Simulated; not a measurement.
Is this HfH2 structure a true minimum?

It was relaxed at this level from a cell as deposited in COD.

Method: DFT PBE, scalar-relativistic, plane waves, PAW. Settings: cutoff 420 eV, Γ-centred mesh 18×18×18 on the computed 3-atom cell, Gaussian smearing of 0.10 eV; no spin polarisation.

The cell below (3 atoms, space group I4/mmm (No. 139)) is relaxed within its symmetry.

```
Hf H
1.0
    -1.74689    1.74689    2.15092
     1.74689   -1.74689    2.15092
     1.74689    1.74689   -2.15092
Hf H
1 2
Direct
  0.00000 0.00000 0.00000
  0.75000 0.25000 0.50000
  0.25000 0.75000 0.50000
```

For the test a repeat of it with 6 atoms (edges 3.28, 3.28, 5.54 Å) was strained at random (σ = 1.5 % a component), the atoms were moved at random (σ = 0.15 Å), and all was relaxed again on a coarse 8×8×4 mesh (in the run’s order of axes) with 0.20 eV smearing, with no symmetry imposed.

Spin–orbit coupling, which can matter for Hf, is left out.

Question: Is the structure stable against such a distortion?

Answer: It returns, within 1 meV/atom of the unmoved cell on that mesh and with the same symmetry when read at 0.1 Å (C2/m at 0.01 Å, so small strains and shifts remain). So it is stable against the distortions that fit this cell and that this random move excites. Modes that don't fit the cell aren't tested.

Wall times, where recorded: PBE single point (6 atoms), 6.6 s; PBE cell relaxation (2 runs, 3 to 6 atoms), 59 s to 2.3 min each. They ran on one thread of Intel Xeon Platinum 8259CL (Skylake/Cascade Lake). The times give a sense of scale, and aren't a controlled comparison. The hosts were shared, and the program was a development build.
